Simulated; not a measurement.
**Bi: one input, then a changed one**

The geometry is COD entry 9011614, unchecked; take it as a test cell. The listed cell was then made from it by scaling, straining or moving an atom.

First run: DFT, PBE, all-electron LAPW, scalar-relativistic.

Command: `dft run input.yaml --threads 1 --pin off --max-ram 2048MiB --backend cpu --events-out ev --progress --plain --runs-dir out` The run took 6.3 s on 1 thread of Arm Neoverse V1 (shared host), peak memory 0.26 GiB.

```yaml
crystal:
  lattice:
    - [4.6325977821, 0.0, 0.0]
    - [-2.3162988911, 4.0119473649, 0.0]
    - [0.0, 0.0, 11.35584]
  atoms:
    - { symbol: Bi, position: [0.3333333333, 0.6666666667, 0.25] }
    - { symbol: Bi, position: [0.6666666667, 0.3333333333, 0.75] }
kpoints:
  mp_grid: { grid: [9, 9, 3] }
scf:
  occupations: { method: fermi_dirac, width: 0.03 }
hamiltonian:
  xc: pbe
  pseudopotentials: { kind: all_electron, lapw: { basis_error: 0.0005 } }
output:
  forces: true
  stress: true
  eigenvalues: true
```

Result: converged; pressure -3.19 GPa; no gap on the k mesh; 8 SCF iterations.

Spin–orbit coupling is left out, though it moves levels of the heavy atoms by tenths of an eV or more.

The input is then changed:

```diff
@@ -8,9 +8,9 @@
     - { symbol: Bi, position: [0.6666666667, 0.3333333333, 0.75] }
 kpoints:
-  mp_grid: { grid: [9, 9, 3] }
+  mp_grid: { grid: [6, 6, 2] }
 scf:
   occupations: { method: fermi_dirac, width: 0.03 }
 hamiltonian:
-  xc: pbe
+  xc: rpbe
   pseudopotentials: { kind: all_electron, lapw: { basis_error: 0.0005 } }
 output:
```

Task: What does the second run give?

Result: It converged; pressure -2.83 GPa; no gap on the k mesh; 9 SCF iterations.

The results part of its log:

```
SCF 1 converged in 9 iterations: F = -1171438.782910 eV  dr2 = 2.02e-8
SCF converged after 9 iterations
Free energy (F): -1171438.782910 eV
Harris-Foulkes:  -1171438.782910 eV  (|F-HF|=2.56e-8)
Internal energy: -1171438.743383 eV  (E = F + TS)
E sigma→0 (E₀):  -1171438.763146 eV
Entropy (-TS):   -0.039526 eV (-19.763 meV/atom)
Fermi energy:    1.499416 eV
--- Per-component energies (eV) ---
  E_band       = -1540.627342
  E_kinetic    = 1356116.791355
  E_xc         = -21635.297382
  E_electrostatic = -2505920.237357  (all electrons and nuclei)
  E_smearing   = -0.039526  (= −TS)
  E_closure    = 0.000000  (closes the sum)
  E_atoms      = -1171436.095332  (free atoms, spherical and without spin; not in F)
  Σ components = -1171438.782910   (vs F -1171438.782910, Δ=0.00e0)
  Basis errors (estimates in eV, not in F): energy 2.2e-4 per atom: plane waves 2.1e-4 (1.1e-4 summed), levels above the bands 7.1e-75, relativity 1.5e-9, radial functions 1.3e-5, core shells 1.5e-7; eigenvalues (radial functions only) 3.9e-6; not estimated: angular momenta, meshes, grids; target (lapw.basis_error) 5.0e-4; muffin-tin radii Bi 2.316 Å
--- Forces (eV/Å), atoms counted from 1 ---
  atom   1  Bi    -0.00000000    -0.00000000     0.00000000
  atom   2  Bi     0.00000000     0.00000000    -0.00000000
  max |Σ_I F_I| component: 2.89e-19 eV/Å
--- Stress (GPa, compression-positive) ---
       -4.072083      -0.000000       0.000000
       -0.000000      -4.072083       0.000000
        0.000000       0.000000      -0.342756
  P = ⅓ Tr σ = -2.8290 GPa (-28.290 kbar)
--- Band table (eV; the first three rows and the last of 14) ---
  k-point 0: bands = ["-90.1722", "-90.1722", "-90.1722", "-90.1722", "-90.0948", "-90.0948", "-21.5164", "-21.5164", "-21.5164", "-21.5164", "-21.4474", "-21.4474", "-21.4474", "-21.4474", "-21.4264", "-21.4264", "-8.8539", "-8.8390", "0.6526", "1.2381", "2.6315", "2.6315", "2.6490", "2.6490", "4.6085", "5.9225"]
  k-point 1: bands = ["-90.1722", "-90.1722", "-90.1722", "-90.1722", "-90.0948", "-90.0948", "-21.5164", "-21.5164", "-21.5164", "-21.5164", "-21.4474", "-21.4474", "-21.4474", "-21.4474", "-21.4264", "-21.4264", "-8.8464", "-8.8464", "0.9105", "0.9105", "2.6402", "2.6402", "2.6402", "2.6402", "5.3253", "5.3253"]
  k-point 2: bands = ["-90.1722", "-90.1722", "-90.1722", "-90.1722", "-90.0948", "-90.0948", "-21.5164", "-21.5164", "-21.5151", "-21.5151", "-21.4479", "-21.4479", "-21.4476", "-21.4475", "-21.4257", "-21.4256", "-8.7881", "-8.7748", "0.8106", "1.3486", "1.7029", "1.7389", "2.4531", "2.4830", "5.2608", "6.9077"]
  k-point 13: bands = ["-90.1722", "-90.1722", "-90.1722", "-90.1722", "-90.0948", "-90.0948", "-21.5133", "-21.5133", "-21.5133", "-21.5133", "-21.4487", "-21.4487", "-21.4487", "-21.4487", "-21.4231", "-21.4231", "-8.5347", "-8.5347", "0.7093", "0.7093", "0.7170", "0.7170", "1.6724", "1.6724", "7.0137", "7.0137"]
```
